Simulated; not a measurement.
K₂TeH₆SeO₁₀, one structure, two calculations

Cell: a measured structure from the Crystallography Open Database (COD), ions relaxed with PBE at fixed cell.

Space group C2/c (No. 15); a = 11.5360, b = 6.4270, c = 13.8980 Å, β = 105.95°.

```
site  Wyckoff  site symmetry       x       y       z
   K       8f              1  0.6501  0.6953  0.1389
  Te       4d             -1  0.2500  0.2500  0.5000
  H7       8f              1  0.6604  0.8010  0.6395
 H11       8f              1  0.1064  0.0119  0.3918
 H15       8f              1  0.5922  0.0182  0.4315
  Se       4e              2  0.5000  0.7867  0.7500
 O21       8f              1  0.2320  0.2184  0.6354
 O25       8f              1  0.5968  0.6067  0.4470
 O29       8f              1  0.6683  0.0183  0.4876
 O33       8f              1  0.6191  0.6379  0.8000
 O37       8f              1  0.4650  0.9348  0.8372
```

One atom of each set is listed; the run and its k-mesh use a cell of 40 atoms with edges of 6.60, 6.60, 13.90 Å.

First run. Method: Kohn–Sham DFT, PBE, plane waves and PAW, scalar-relativistic, 420 eV cutoff, Γ-centred 4×4×2 k-points, Fermi–Dirac smearing 0.02 eV.

```tsv
site	V_zz (10²¹ V/m²)	η
K	1.00	0.32
Te	-1.84	0.84
H7	3.09	0.12
H11	2.67	0.18
H15	2.94	0.10
Se	-0.97	0.90
O21	-12.88	0.78
O25	-12.60	0.81
O29	-12.53	0.89
O33	17.13	0.08
O37	16.80	0.12
```

Second run. The same atoms and settings, except that the cutoff is 350 eV.

(1) Given the first result, estimate the second.

Results:

(1) 

```json
{"site": "K", "V_zz": "1.00", "η": "0.32", "change of V_zz": "0.00"}
{"site": "Te", "V_zz": "-1.83", "η": "0.84", "change of V_zz": "+0.01"}
{"site": "H7", "V_zz": "3.09", "η": "0.12", "change of V_zz": "0.00"}
{"site": "H11", "V_zz": "2.67", "η": "0.17", "change of V_zz": "0.00"}
{"site": "H15", "V_zz": "2.93", "η": "0.10", "change of V_zz": "-0.01"}
{"site": "Se", "V_zz": "-0.97", "η": "0.91", "change of V_zz": "0.00"}
{"site": "O21", "V_zz": "-12.74", "η": "0.78", "change of V_zz": "+0.14"}
{"site": "O25", "V_zz": "-12.47", "η": "0.81", "change of V_zz": "+0.13"}
{"site": "O29", "V_zz": "-12.41", "η": "0.89", "change of V_zz": "+0.12"}
{"site": "O33", "V_zz": "16.97", "η": "0.08", "change of V_zz": "-0.16"}
{"site": "O37", "V_zz": "16.62", "η": "0.12", "change of V_zz": "-0.18"}
```

The largest change of V_zz is on O37, from 16.80 to 16.62. In per cent, |V_zz| changes by 0 on K, 0 on Te, 0 on H, +1 on Se, -1 on O (all sites that start above 0.5).

Without spin–orbit coupling the gradients at and beside Te can be off by some per cent, at some sites by more. The entry's hydrogen positions were far off; the other atoms hardly move on relaxation.

Cost: of two timed runs behind this (inputs of 40 atoms), the shorter took 32 s of wall time and the longer 2.5 min, on 4 threads of Arm Neoverse V1. Launch command: `dft run input.yaml --threads 4 --pin off --max-ram 8192MiB --backend cpu --events-out ev --progress --plain --runs-dir out`. The hosts were shared with other jobs. The program was a development build.
